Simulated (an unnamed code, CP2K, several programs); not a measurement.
Energy against volume for a 4-atom cell of Ba2NCl (R-3m) from a materials database, at fixed shape and fractional coordinates, computed by several methods (PBE and r2SCAN, where shown, with plane waves in the unnamed code); the cell shown is that of r2SCAN. With free coordinates or axes held, a curve is too stiff, and on another method's shape its minimum isn't the method's own volume. It is trigonal, R-3m (No. 166); a = 4.103 Å, c = 22.870 Å in the conventional setting, 27.79 Å³ an atom. Ba has 3 N at 2.79 Å and 3 Cl at 3.33 Å; N has 6 Ba at 2.79 Å; Cl has 6 Ba at 3.33 Å. Calculated for a static, non-magnetic cell. Energies count from each curve's lowest point; fits are third-order Birch-Murnaghan.

Space group R-3m:H (No. 166). a = 4.103 Å, b = 4.103 Å, c = 22.870 Å, α = 90.00°, β = 90.00°, γ = 120.00°

| atom | site | symmetry | x | y | z |
| --- | --- | --- | --- | --- | --- |
| Ba | 6c | 3m | 0.0000 | 0.0000 | 0.2310 |
| N | 3b | -3m | 0.3333 | 0.6667 | 0.1667 |
| Cl | 3a | -3m | 0.0000 | 0.0000 | 0.0000 |

**Question.** PBE/DZVP (CP2K), on the shape of the cell shown, gives
```
V (Å³/atom)  E (meV/atom)
     24.453        129.29
     26.120         45.11
     27.788          6.17
     29.455          0.00
     31.122         17.56
```
What equilibrium volume and bulk modulus follow?

**Answer.** V₀ = 28.99 Å³ an atom and B₀ = 43 GPa.

PBE, on the shape of its own relaxed cell:

| V (Å³/atom) | E (meV/atom) |
| --- | --- |
| 26.496 | 15.64 |
| 27.342 | 3.74 |
| 28.187 | 0.00 |
| 29.033 | 3.20 |
| 29.878 | 12.27 |

V₀ = 28.20 Å³ an atom and B₀ = 44 GPa.

PBE/SZV (CP2K), on the shape of the cell shown:
```tsv
V (Å³/atom)	E (meV/atom)
24.453	962.98
26.120	618.75
27.788	355.22
29.455	153.62
31.122	0.00
```
This method gives a far smaller gap than DFT in a full basis, or none.
The lowest point is an end point, so the minimum isn't bracketed.

light PBE (260 eV, its own mesh), on the shape of the cell shown:
```tsv
V (Å³/atom)	E (meV/atom)
25.565	43.69
26.676	11.99
27.788	0.00
28.899	0.73
30.011	10.37
31.122	32.11
```
The points scatter about a smooth fit, as a low cutoff and a light mesh can make them, so no fit is quoted.

**Question.** r2SCAN, on the shape of its own relaxed cell, gives
```
V (Å³/atom)  E (meV/atom)
     26.120         16.72
     26.954          3.95
     27.788          0.00
     28.621          3.53
     29.455         13.42
```
What equilibrium volume and bulk modulus follow?

**Answer.** V₀ = 27.79 Å³ an atom and B₀ = 48 GPa.

The runs are scalar-relativistic, without spin-orbit coupling.

Wall-clock times with 4 atoms in the input, where recorded: PBE single point in the unnamed code (11 runs), 0.72 to 2.9 s each; r2SCAN single point in the unnamed code (5 runs), 7.1 to 7.9 s each. They ran on 2 threads of Arm Neoverse V1. Each time covers all that its run computed. The hosts were shared, so the times are rough. The unnamed code was a development build.
